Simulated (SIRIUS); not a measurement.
Crystal: Th.

```
CELL_PARAMETERS angstrom
-2.05500 2.05500 2.05500
2.05500 -2.05500 2.05500
2.05500 2.05500 -2.05500
ATOMIC_POSITIONS crystal
Th 0.00000 0.00000 0.00000
```

This isn't the form of Th at room conditions, which is fcc.

Program: SIRIUS 7.10.0. Alike in all runs: task single point; potentials or basis in-house norm-conserving actinide files, PBE (scalar relativistic); no spin polarisation; cell as given; k mesh 9 × 9 × 9; cutoff (eV) 960; smearing fermi-dirac 0.05 eV.

Question: Order these runs on this cell by their pressure, lowest first.
A. level PBEsol+U; U Th f U = 2 eV; form of the Hubbard term simplified (Dudarev); hubbard projectors orthogonalised atomic orbitals; start of the occupations the program's own
B. level PBEsol+U; U Th f U = 6 eV; form of the Hubbard term simplified (Dudarev); hubbard projectors orthogonalised atomic orbitals; start of the occupations the program's own
C. level PBEsol+U; U Th f U = 4 eV; form of the Hubbard term simplified (Dudarev); hubbard projectors orthogonalised atomic orbitals; start of the occupations the program's own
D. level PBEsol

Answer: D (-6.3 GPa), A (-3.7 GPa), C (-1.6 GPa), B (-0.1 GPa).

Caveats: the potentials were made for another functional, which shifts forces and pressure; U without spin polarisation on a metal has little footing (some runs); the U is typed as a test and isn't derived for this compound (some runs).

Runs at the PBE level aren't shown here.

Wall-clock times: PBEsol single point, 43 s; PBEsol+U single point (3 runs), 44 to 78 s each. They ran on one thread of Arm Neoverse V1. Each time covers all that its run computed. The hosts were shared, so the times are rough.
